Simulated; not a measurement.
Notes on TiCr2

```
CELL_PARAMETERS angstrom
4.91371 0.00000 0.00000
-2.45685 4.25540 0.00000
0.00000 0.00000 7.97531
ATOMIC_POSITIONS crystal
Cr 0.83300 0.66600 0.25000
Cr 0.16700 0.83300 0.75000
Cr 0.33400 0.16700 0.25000
Cr 0.16700 0.33400 0.75000
Cr 0.83300 0.16700 0.25000
Cr 0.66600 0.83300 0.75000
Cr 0.00000 0.00000 0.00000
Cr 0.00000 0.00000 0.50000
Ti 0.33330 0.66670 0.06250
Ti 0.66660 0.33330 0.56250
Ti 0.33330 0.66670 0.43750
Ti 0.66670 0.33340 0.93750
```

Single point with PBE, no spin polarisation. Cutoff 420 eV, PAW datasets, 8×8×5 Γ-centred k mesh, fermi-dirac filling (width 0.1 eV).

Question: Is it stable against the elements?

Answer: -0.08 eV an atom against the elements' usual phases (free molecules for gases, crystals otherwise, with no correction for O₂ or N₂), so it is bound against them; other compounds may still compete. Relaxing would lower it.

Question: Give the Bader charges.

Answer: Bader charges in e: Ti +1.14, Cr -0.57. In the mean Ti gives up most and Cr takes most.

Question: What happens at the Fermi level?

Answer: It is a metal, with about 8.4 states/eV a cell as the mean within 0.25 eV of the Fermi level, mostly Cr d (68 %) and Ti d (20 %).

Question: Describe some of the short contacts.

Answer: Cr–Cr at 2.45 Å: least valence density 0.39 e/Å³ and ELF 0.27 there. Cr–Ti at 2.87 Å: least valence density 0.22 e/Å³ and ELF 0.26 there. Ti–Ti at 2.99 Å: least valence density 0.16 e/Å³ and ELF 0.19 there. Both are smooth PAW fields, read partly inside the augmentation spheres.

Question: Is the cell too large or too small?

Answer: The pressure is -5.5 GPa (compression positive), so with the atoms held at these fractions the cell would first shrink. The principal stresses -6.1, -5.1, -5.1 GPa differ, so its shape would change too.

Origin: a database entry at a rescaled volume. Caveats: no spin polarisation, so a magnetic state may lie lower.

The run behind this (12 atoms in its input) took 2.6 min of wall time on one thread (processor not recorded). Launch command: `dft run input.yaml --threads 1 --pin off --max-ram 2560MiB --backend cpu --events-out ev --progress --plain --runs-dir out`. The program was a development build.
